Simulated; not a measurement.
**AgBr: vibrations at Γ and dielectric response**

Aim: the dielectric constants and Born charges of the known phase of AgBr (Fm-3m) with 2 atoms a cell, and its zone-centre vibrations.

The COD entry's cell or inner coordinates are ideal or old and differ from later refinements, so a difference from it is no clean test against experiment.

The runs shown are made with an electronic-structure code. Linear response, PAW datasets, plane waves. Computed at 0 K without zero-point motion; spin polarisation is off.

## 1. Starting point

The cell was relaxed beforehand with PBEsol.

Space group Fm-3m (No. 225), cubic; conventional cell a = 5.674 Å, 22.84 Å³ an atom. Ag has 6 Br at 2.84 Å; Br has 6 Ag at 2.84 Å.

The structure in full:

Space group Fm-3m (No. 225). a = 5.674 Å, b = 5.674 Å, c = 5.674 Å, α = 90.00°, β = 90.00°, γ = 90.00°
| atom | site | symmetry | x | y | z |
| --- | --- | --- | --- | --- | --- |
| Ag | 4a | m-3m | 0.0000 | 0.0000 | 0.0000 |
| Br | 4b | m-3m | 0.5000 | 0.0000 | 0.0000 |

## 2. Phonons at Γ with PBEsol

Input file input.yaml:

```yaml
crystal:
  lattice:
    - [0.0, 2.8370701336, 2.8370701336]
    - [2.8370701336, 0.0, 2.8370701336]
    - [2.8370701336, 2.8370701336, 0.0]
  atoms:
    - { symbol: Ag, position: [0.0, 0.0, 0.0] }
    - { symbol: Br, position: [0.5, 0.5, 0.5] }
kpoints:
  mp_grid: { grid: [6, 6, 6] }
hamiltonian:
  xc: pbesol
scf:
  occupations: { method: fixed }
phonons:
  method: dfpt
  dielectric: true
  qpoints: [[0, 0, 0]]
  rigid_motions: translations
```

On the command line:

```console
$ dft run input.yaml --threads 2 --pin off --max-ram 4608MiB --backend cpu --events-out ev --progress --plain --runs-dir out
```

Output:

```text
Warning: RAYON_NUM_THREADS=2 ignored (pool sized by the plan → 2); use --threads N
Engine: dft, aarch64-unknown-linux-gnu
Pseudopotentials: kind: paw
Pseudopotential: Ag, paw, valence charge 19, recommended cutoff 420 eV (normal), Ag.paw
Pseudopotential: Br, paw, valence charge 7, recommended cutoff 420 eV (normal), Br.paw
Functional definition: PBEsol
  exchange = pbesol_x
  correlation = pbesol_c
Crystal: 2 atoms, lattice volume = 45.671 Å³
Basis set: ecut = 420 eV, 893 PW (Γ), exchange–correlation on 54×54×54 points (8 copies of the dense FFT grid, shifted against one another)
Bands: 17, of which v1, the nominal top of the filled ones, is band 13 counted from 1 (12 counted from 0)
Symmetry: 48 space group operations
k-points: 30 of 216 (irreducible under 8 space group operations, time reversal used)
Non-local potential: Ag, projectors of the file, l = 0: 3, l = 1: 2, l = 2: 2, l = 3: 1
Non-local potential: Br, projectors of the file, l = 0: 2, l = 1: 2, l = 2: 2
PAW form: soft (Blöchl's): semilocal exchange-correlation on the pseudo side does not see the compensation charge
PAW frozen core: Ag, regenerated for the run's functional, and the local potential with it (the file was generated under x = pbe(κ = 0.804, μ = 0.2195149727645171), c = pbe(β = 0.06672455060314922))
PAW frozen core: Br, regenerated for the run's functional, and the local potential with it (the file was generated under x = pbe(κ = 0.804, μ = 0.2195149727645171), c = pbe(β = 0.06672455060314922))
PAW one-centre angular grid: Ag, 590 points (default); XC on 64 Gauss nodes
PAW one-centre angular grid: Br, 110 points (default); XC on 64 Gauss nodes
Initial density: superposition of atomic densities (neutral atoms: chi_scale 0, normalization atom), corrected by the library's trained network
Initial wavefunctions: pseudopotential atomic-orbital guess
Functional: x = pbesol(κ = 0.804, μ = 0.12345679012345678), c = pbesol(β = 0.046)
SCF iter   1: F=—  HF=-10259.252925 eV  |F-HF|=—  |Δ(HF+E_count)|=         —  Δρ=6.02e-3  dr2=1.64e-2  ethr=1.77e-3  ⟨swp⟩=5.0  Hψ=2110  notcnv=0  defer=56
preconditioner: auto → none  [insulator: Δε(μ)=0.428 eV  Ē_g=10.614 eV  n_scr=14 (ndim 8)  ℏωp=23.3 eV  f_vac=0.019  ε∞_Penn≈5.8]
SCF iter   2: F=—  HF=-10259.249890 eV  |F-HF|=—  |Δ(HF+E_count)|=   3.04e-3  Δρ=2.42e-3  dr2=1.87e-3  ethr=6.32e-5  ⟨swp⟩=2.8  Hψ=1163  notcnv=0  defer=57
SCF iter   3: F=—  HF=-10259.249410 eV  |F-HF|=—  |Δ(HF+E_count)|=   4.79e-4  Δρ=8.31e-4  dr2=2.22e-4  ethr=7.21e-6  ⟨swp⟩=2.6  Hψ=923  notcnv=0  defer=57
SCF iter   4: F=—  HF=-10259.249380 eV  |F-HF|=—  |Δ(HF+E_count)|=   3.00e-5  Δρ=3.34e-4  dr2=2.56e-5  ethr=8.55e-7  ⟨swp⟩=2.2  Hψ=675  notcnv=0  defer=48
SCF iter   5: F=—  HF=-10259.249381 eV  |F-HF|=—  |Δ(HF+E_count)|=   8.99e-7  Δρ=3.70e-5  dr2=3.11e-7  ethr=9.83e-8  ⟨swp⟩=1.9  Hψ=645  notcnv=0  defer=2
SCF iter   6: F=—  HF=-10259.249398 eV  |F-HF|=—  |Δ(HF+E_count)|=   1.62e-5  Δρ=2.83e-6  dr2=2.79e-9  ethr=1.20e-9  ⟨swp⟩=2.3  Hψ=764  notcnv=0  defer=2
SCF iter   7: F=-10259.249398 eV  HF=-10259.249398 eV  |F-HF|=5.46e-12  |Δ(HF+E_count)|=  9.30e-10  Δρ=2.98e-7  dr2=1.69e-11  ethr=1.00e-12  ⟨swp⟩=7.8  Hψ=3470  notcnv=0
SCF 1 converged in 7 iterations: F = -10259.249398 eV  dr2 = 1.69e-11
NSCF: frozen V_eff on 2 k-points
DFPT response loops at Γ: preconditioner auto → none (the input reference at scf.mixing.eps_inf says where Resta's filter doesn't serve); β = 0.50; Broyden in place of MSR1
── the response to a field inside a basis, on 6×6×6 k-points: an SCF that follows is theirs, and a resumed run solves both again ──
Bands: 14, of which v1, the nominal top of the filled ones, is band 13 counted from 1 (12 counted from 0)
k-points: 28 of 216 (irreducible under 12 space group operations)
Initial density: handed on by an earlier stage of this run
Initial wavefunctions: pseudopotential atomic-orbital guess (no wavefunctions were taken with the density)
Eigensolver: Dense (28 Hₖ)
SCF iter   1: F=—  HF=-10259.247529 eV  |F-HF|=—  |Δ(HF+E_count)|=         —  Δρ=3.06e-4  dr2=9.36e-6  ethr=1.00e-1
preconditioner: auto → none  [insulator: Δε(μ)=1.060 eV  Ē_g=7.680 eV  n_scr=14 (ndim 8)  ℏωp=23.3 eV  f_vac=0.014  ε∞_Penn≈10.2]
SCF iter   2: F=—  HF=-10259.247533 eV  |F-HF|=—  |Δ(HF+E_count)|=   4.14e-6  Δρ=1.48e-4  dr2=1.39e-6  ethr=3.60e-8
SCF iter   3: F=—  HF=-10259.247536 eV  |F-HF|=—  |Δ(HF+E_count)|=   2.28e-6  Δρ=5.00e-5  dr2=2.30e-7  ethr=5.35e-9
SCF iter   4: F=—  HF=-10259.247536 eV  |F-HF|=—  |Δ(HF+E_count)|=   2.51e-7  Δρ=1.79e-5  dr2=1.06e-7  ethr=8.85e-10
SCF iter   5: F=-10259.247536 eV  HF=-10259.247536 eV  |F-HF|=1.09e-11  |Δ(HF+E_count)|=   1.43e-8  Δρ=2.15e-6  dr2=9.72e-10  ethr=4.09e-10
SCF 1 converged in 5 iterations: F = -10259.247536 eV  dr2 = 9.72e-10
DFPT response loops at Γ: mixed as the last ones told, above
WARN: field response: ε∞ stands inside a basis, on 6×6×6 points; the force constants stand on the 6×6×6 k-mesh, whose period is 12.38 times the interband length at k = (0.0000, 0.0000, 0.0000), direct gap 2.575 eV, under 14: take them and everything formed from them as unconverged, and compare with a denser kpoints.mp_grid
SCF converged after 7 iterations
Free energy (F): -10259.249398 eV
Harris-Foulkes:  -10259.249398 eV  (|F-HF|=5.46e-12)
Internal energy: -10259.249398 eV  (E = F + TS)
E sigma→0 (E₀):  -10259.249398 eV
Fermi energy:    8.681176 eV
--- Per-component energies (eV) ---
  E_band       = -353.339559
  E_kinetic    = 661.532596
  E_local      = -3273.585980  (includes V_loc(G=0)·N_el)
  E_nonlocal   = 156.718910
  E_hartree    = 1432.865650
  E_xc         = -443.309827
  E_vxc        = -335.766069  (∫ρ·V_xc dr)
  E_paw        = -6040.837331  (= ΣΔE_a)
  E_vpaw       = -427.970760  (= ΣTr[D̂ρ^β])
  E_aug_tail   = 0.000306  (compensation charges beyond the density's cutoff)
  E_ewald      = -2753.048732
  E_core_change = 0.415009  (= ΣΔE_core)
  E_smearing   = -0.000000  (= −TS)
  E_closure    = -0.000000  (closes the sum)
  Σ components = -10259.249398   (vs F -10259.249398, Δ=0.00e0)
--- Band table (eV; the first three rows and the last of 30) ---
  k-point 0: bands = ["-81.4870", "-45.0396", "-45.0396", "-45.0396", "-6.6682", "5.7027", "5.7027", "5.7030", "5.7030", "5.7030", "6.6041", "6.6041", "6.6041", "9.1787", "18.4931", "18.4931", "18.4931"]
  k-point 1: bands = ["-81.4870", "-45.0401", "-45.0396", "-45.0396", "-6.5508", "4.9712", "5.0824", "5.0824", "5.7852", "5.7852", "6.1942", "7.3564", "7.3564", "10.5582", "16.5553", "17.7218", "17.7218"]
  k-point 2: bands = ["-81.4869", "-45.0411", "-45.0398", "-45.0398", "-6.2977", "3.5995", "4.4645", "4.4645", "5.9569", "5.9569", "6.2982", "8.2774", "8.2774", "12.0138", "15.2987", "15.9791", "15.9791"]
  k-point 29: bands = ["-81.4869", "-45.0412", "-45.0407", "-45.0404", "-6.1040", "4.2219", "4.4093", "4.7228", "6.1418", "6.1629", "6.1772", "6.2414", "6.9090", "11.5891", "15.7622", "16.8175", "16.8572"]
--- Phonons (Γ-DFPT): 2 representative perturbations + reference, on 30 of 216 k-points (Σ response iterations 6) ---
  k mesh reduced under 8 symmetry operations, with k and −k counted as one. Each operation leaves every solved perturbation unchanged. A smaller set is not considered because the run solves the response to a homogeneous field
  ASR residual: 1.456e-4 → 0.000e0 eV/Å²; symmetrization residual: 1.400e-5 eV/Å²
  ASR residual per site (eV/Å²): 4.41e-5 1.46e-4
  Γ frequencies (cm⁻¹): 0.00 0.00 0.00 86.51 86.51 86.51
  ε∞ (high-frequency dielectric tensor):
        6.545669     0.000000    -0.000000
        0.000000     6.545669    -0.000000
       -0.000000    -0.000000     6.545669
  ε⁰ (static dielectric tensor: ions relaxed, cell fixed):
       13.705137    -0.000000     0.000000
       -0.000000    13.705137     0.000000
        0.000000     0.000000    13.705137
  ε⁰ − ε∞ (ionic part):
        7.159469    -0.000000     0.000000
       -0.000000     7.159469     0.000000
        0.000000     0.000000     7.159469
  softest optical mode at Γ: 86.51 cm⁻¹; the repairs (sum rule, projections) moved no ω² at Γ by more than (0.88 cm⁻¹)²
  Born effective charges Z* (e; rows j = field, columns β = displacement):
    site 0:
         1.51093   -0.00000   -0.00000
        -0.00000    1.51093   -0.00000
         0.00000    0.00000    1.51093
    site 1:
        -1.51093    0.00000    0.00000
         0.00000   -1.51093    0.00000
        -0.00000   -0.00000   -1.51093
  Z* charge neutrality: 2.767e-5 e pre-enforcement
  solved inside a basis spanned on kpoints, on 6×6×6 k-points, its susceptibility summed on 10×10×10: ε∞ is read to err by 1.8e-2, Z* by 1.9e-2 e (field_mesh: kpoints solves on kpoints); Z* is corrected for what the basis lacks
  optical modes at Γ without the LO–TO term, one row a degenerate level:
      ω (cm⁻¹)  modes    IR ((D/Å)²/amu)
         86.51      3             3.4422
  optical modes at Γ + LO–TO along q̂ = [1.0000, 0.0000, 0.0000]:
      ω (cm⁻¹)  modes    IR ((D/Å)²/amu)
         86.51      2             2.2948
        125.18      1             1.1474
  optical modes at Γ + LO–TO along q̂ = [0.0000, 1.0000, 0.0000]:
      ω (cm⁻¹)  modes    IR ((D/Å)²/amu)
         86.51      2             2.2948
        125.18      1             1.1474
  optical modes at Γ + LO–TO along q̂ = [0.0000, 0.0000, 1.0000]:
      ω (cm⁻¹)  modes    IR ((D/Å)²/amu)
         86.51      2             2.2948
        125.18      1             1.1474
--- Phonons (arbitrary-q DFPT): 1 explicit q-point ---
  q = [0, 0, 0] (of the zone-centre solve; hermiticity 2.22e-5, symmetrization 1.17e-12): -0.00 0.00 0.00 86.51 86.51 86.51
  sum rule: each row above includes the acoustic sum rule's correction from the zone centre's row sums; it moved no ω² by more than (0.70 cm⁻¹)²
```

Wall time 16 s (2 threads of an Arm CPU, shared host); peak memory 0.42 GiB.

The clamped-ion dielectric constant is 6.55. Mean Born charges: Ag +1.51, Br -1.51 e.

The program warns that the k mesh is too coarse for part of the response (see the log: field response or force constants), so values formed from that part, frequencies included, are not converged.

The optical modes at Γ (transverse set):

| frequency (cm⁻¹) | modes | IR strength ((D/Å)²/amu) | IR active |
| --- | --- | --- | --- |
| 87 | 3 | 3.44 | yes |

```tsv
IR line (cm⁻¹)	relative intensity
87	100
```

## 3. Field response with r2SCAN

This run takes the cell relaxed with r2SCAN (a = 5.786 Å).

Input file input.yaml:

```yaml
crystal:
  lattice:
    - [0.0, 2.892762287, 2.892762287]
    - [2.892762287, 0.0, 2.892762287]
    - [2.892762287, 2.892762287, 0.0]
  atoms:
    - { symbol: Ag, position: [0.0, 0.0, 0.0] }
    - { symbol: Br, position: [0.5, 0.5, 0.5] }
kpoints:
  mp_grid: { grid: [6, 6, 6] }
hamiltonian:
  xc: r2scan
scf:
  occupations: { method: fixed }
dielectric: {}
```

On the command line:

```console
$ dft run input.yaml --threads 2 --pin off --max-ram 4608MiB --backend cpu --events-out ev --progress --plain --runs-dir out
```

Output:

```text
Warning: RAYON_NUM_THREADS=2 ignored (pool sized by the plan → 2); use --threads N
Engine: dft, aarch64-unknown-linux-gnu
Pseudopotentials: kind: paw
Pseudopotential: Ag, paw, valence charge 19, recommended cutoff 500 eV (meta_gga), Ag.paw
Pseudopotential: Br, paw, valence charge 7, recommended cutoff 500 eV (meta_gga), Br.paw
Functional definition: r2SCAN
  parameter k0 = 0.174
  parameter k1 = 0.065
  parameter a1 = 4.9479
  exchange = r2scan_x(k0 = k0, k1 = k1, a1 = a1)
  correlation = r2scan_c
Crystal: 2 atoms, lattice volume = 48.414 Å³
Basis set: ecut = 500 eV, 1243 PW (Γ), exchange–correlation on 120×120×120 points (64 copies of the dense FFT grid, shifted against one another)
Bands: 17, of which v1, the nominal top of the filled ones, is band 13 counted from 1 (12 counted from 0)
Symmetry: 48 space group operations
k-points: 30 of 216 (irreducible under 8 space group operations, time reversal used)
Non-local potential: Ag, projectors of the file, l = 0: 3, l = 1: 2, l = 2: 2, l = 3: 1
Non-local potential: Br, projectors of the file, l = 0: 2, l = 1: 2, l = 2: 2
PAW form: soft (Blöchl's): semilocal exchange-correlation on the pseudo side does not see the compensation charge
PAW frozen core: Ag, regenerated for the run's functional (the file was generated under x = pbe(κ = 0.804, μ = 0.2195149727645171), c = pbe(β = 0.06672455060314922))
PAW frozen core: Br, regenerated for the run's functional (the file was generated under x = pbe(κ = 0.804, μ = 0.2195149727645171), c = pbe(β = 0.06672455060314922))
PAW one-centre angular grid: Ag, 590 points (default); XC on 160 Gauss nodes
PAW one-centre angular grid: Br, 302 points (default); XC on 160 Gauss nodes
Initial density: superposition of atomic densities (neutral atoms: chi_scale 0, normalization atom), corrected by the library's trained network
Initial wavefunctions: pseudopotential atomic-orbital guess
Functional: x = r2scan, c = r2scan; τ floored in thin density (d = 2e-4 eV/Å³)
SCF iter   1: F=—  HF=-10397.714032 eV  |F-HF|=—  |Δ(HF+E_count)|=         —  Δρ=7.49e-3  dr2=2.34e-2  dr2_τ=5.18e-3  ethr=1.77e-3  ⟨swp⟩=5.0  Hψ=2155  notcnv=0  defer=56
preconditioner: auto → none  [insulator: Δε(μ)=1.350 eV  Ē_g=11.241 eV  n_scr=14 (ndim 8)  ℏωp=22.6 eV  f_vac=0.025  ε∞_Penn≈5.1]
SCF iter   2: F=—  HF=-10397.714111 eV  |F-HF|=—  |Δ(HF+E_count)|=   7.84e-5  Δρ=3.70e-3  dr2=2.74e-3  dr2_τ=8.24e-4  ethr=9.00e-5  ⟨swp⟩=3.3  Hψ=1186  notcnv=0  defer=58
SCF iter   3: F=—  HF=-10397.714068 eV  |F-HF|=—  |Δ(HF+E_count)|=   4.25e-5  Δρ=1.59e-3  dr2=6.62e-4  dr2_τ=6.01e-5  ethr=1.05e-5  ⟨swp⟩=2.8  Hψ=937  notcnv=0  defer=58
SCF iter   4: F=—  HF=-10397.714090 eV  |F-HF|=—  |Δ(HF+E_count)|=   2.19e-5  Δρ=3.18e-4  dr2=1.98e-5  dr2_τ=4.49e-6  ethr=2.55e-6  ⟨swp⟩=2.0  Hψ=733  notcnv=0  defer=58
SCF iter   5: F=—  HF=-10397.714108 eV  |F-HF|=—  |Δ(HF+E_count)|=   1.77e-5  Δρ=3.80e-5  dr2=5.06e-7  dr2_τ=4.22e-8  ethr=7.62e-8  ⟨swp⟩=2.0  Hψ=746  notcnv=0  defer=4
SCF iter   6: F=—  HF=-10397.714096 eV  |F-HF|=—  |Δ(HF+E_count)|=   1.22e-5  Δρ=5.52e-6  dr2=1.26e-8  dr2_τ=8.13e-10  ethr=1.95e-9  ⟨swp⟩=2.2  Hψ=813  notcnv=0  defer=2
SCF iter   7: F=—  HF=-10397.714096 eV  |F-HF|=—  |Δ(HF+E_count)|=  5.69e-10  Δρ=4.47e-7  dr2=1.05e-10  dr2_τ=1.74e-11  ethr=4.83e-11  ⟨swp⟩=2.0  Hψ=878  notcnv=0  defer=2
SCF iter   8: F=-10397.714096 eV  HF=-10397.714096 eV  |F-HF|=0.00e0  |Δ(HF+E_count)|=  9.09e-12  Δρ=5.82e-8  dr2=1.44e-12  dr2_τ=2.58e-13  ethr=1.00e-12  ⟨swp⟩=4.3  Hψ=1542  notcnv=0
SCF 1 converged in 8 iterations: F = -10397.714096 eV  dr2 = 1.44e-12
NSCF: frozen V_eff on 2 k-points
DFPT response loops at Γ: preconditioner auto → none (the input reference at scf.mixing.eps_inf says where Resta's filter doesn't serve); β = 0.50; Broyden in place of MSR1
── the response to a field inside a basis, on 6×6×6 k-points: an SCF that follows is theirs, and a resumed run solves both again ──
Bands: 14, of which v1, the nominal top of the filled ones, is band 13 counted from 1 (12 counted from 0)
k-points: 28 of 216 (irreducible under 12 space group operations)
Initial density: handed on by an earlier stage of this run
Initial wavefunctions: pseudopotential atomic-orbital guess (no wavefunctions were taken with the density)
Eigensolver: Dense (28 Hₖ)
SCF iter   1: F=—  HF=-10397.709860 eV  |F-HF|=—  |Δ(HF+E_count)|=         —  Δρ=1.15e-4  dr2=1.89e-6  dr2_τ=3.97e-6  ethr=1.00e-1
preconditioner: auto → none  [insulator: Δε(μ)=1.772 eV  Ē_g=8.131 eV  n_scr=14 (ndim 8)  ℏωp=22.6 eV  f_vac=0.026  ε∞_Penn≈8.8]
SCF iter   2: F=—  HF=-10397.709862 eV  |F-HF|=—  |Δ(HF+E_count)|=   1.85e-6  Δρ=5.39e-5  dr2=4.20e-7  dr2_τ=3.38e-7  ethr=7.28e-9
SCF iter   3: F=-10397.709863 eV  HF=-10397.709863 eV  |F-HF|=1.94e-7  |Δ(HF+E_count)|=   2.69e-7  Δρ=2.68e-5  dr2=7.19e-8  dr2_τ=9.66e-8  ethr=1.62e-9
SCF 1 converged in 3 iterations: F = -10397.709863 eV  dr2 = 7.19e-8
DFPT response loops at Γ: mixed as the last ones told, above
SCF converged after 8 iterations
Free energy (F): -10397.714096 eV
Harris-Foulkes:  -10397.714096 eV  (|F-HF|=0.00e0)
Internal energy: -10397.714096 eV  (E = F + TS)
E sigma→0 (E₀):  -10397.714096 eV
Fermi energy:    7.485250 eV
--- Per-component energies (eV) ---
  E_band       = -393.011932
  E_kinetic    = 662.674391
  E_local      = -3365.575060  (includes V_loc(G=0)·N_el)
  E_nonlocal   = 155.432455
  E_hartree    = 1474.106827
  E_xc         = -427.119889
  E_vxc        = -374.085465  (∫ρ·V_xc dr)
  E_paw        = -6196.518990  (= ΣΔE_a)
  E_vpaw       = -443.882275  (= ΣTr[D̂ρ^β])
  E_aug_tail   = 0.000052  (compensation charges beyond the density's cutoff)
  E_vtau       = 24.210232  (kinetic-family band-sum trace: ∫τ·v_τ [+ j·A + Jᵃ·Aᵃ] dr)
  E_ewald      = -2700.046377
  E_core_change = -0.667504  (= ΣΔE_core)
  E_smearing   = -0.000000  (= −TS)
  E_closure    = -0.000000  (closes the sum)
  Σ components = -10397.714096   (vs F -10397.714096, Δ=0.00e0)
--- Band table (eV; the first three rows and the last of 30) ---
  k-point 0: bands = ["-84.8989", "-47.5800", "-47.5800", "-47.5800", "-7.9240", "4.7811", "4.7811", "4.7811", "4.7928", "4.7928", "5.5738", "5.5738", "5.5738", "8.7778", "17.9322", "17.9322", "17.9322"]
  k-point 1: bands = ["-84.8989", "-47.5803", "-47.5800", "-47.5800", "-7.8240", "4.1379", "4.1888", "4.1888", "4.8497", "4.8497", "5.2510", "6.2880", "6.2880", "10.0102", "16.0802", "17.2695", "17.2695"]
  k-point 2: bands = ["-84.8989", "-47.5811", "-47.5801", "-47.5801", "-7.6113", "2.8919", "3.5991", "3.5991", "4.9893", "4.9893", "5.3251", "7.1281", "7.1281", "11.5510", "14.6900", "15.6226", "15.6226"]
  k-point 29: bands = ["-84.8988", "-47.5811", "-47.5807", "-47.5806", "-7.4458", "3.4540", "3.5712", "3.9122", "5.1554", "5.1715", "5.1871", "5.2378", "5.9644", "11.0573", "15.2161", "16.2992", "16.4052"]
--- Dielectric response (ions clamped): 3 representative field directions + reference, inside a basis on a mesh of 216 k-points (Σ response iterations 15) ---
  ε∞ (high-frequency dielectric tensor):
        5.224459     0.000000     0.000000
        0.000000     5.224459     0.000000
        0.000000     0.000000     5.224459
  Born effective charges Z* (e; rows j = field, columns β = displacement):
    site 0:
         1.48377   -0.00000   -0.00000
         0.00000    1.48377    0.00000
        -0.00000   -0.00000    1.48377
    site 1:
        -1.48377    0.00000    0.00000
        -0.00000   -1.48377   -0.00000
         0.00000    0.00000   -1.48377
  Z* charge neutrality: 6.602e-4 e pre-enforcement
  solved inside a basis spanned on kpoints, on 6×6×6 k-points, its susceptibility summed on 10×10×10: ε∞ is read to err by 1.5e-2, Z* by 2.0e-2 e (field_mesh: kpoints solves on kpoints); Z* is corrected for what the basis lacks
```

Run time: 33 s. Hardware: 2 threads of an Arm CPU, shared host; peak memory 0.72 GiB.

ε∞ along the axes: 5.22. Mean Born charges: Ag +1.48, Br -1.48 e.

[end of part 1 of 2]
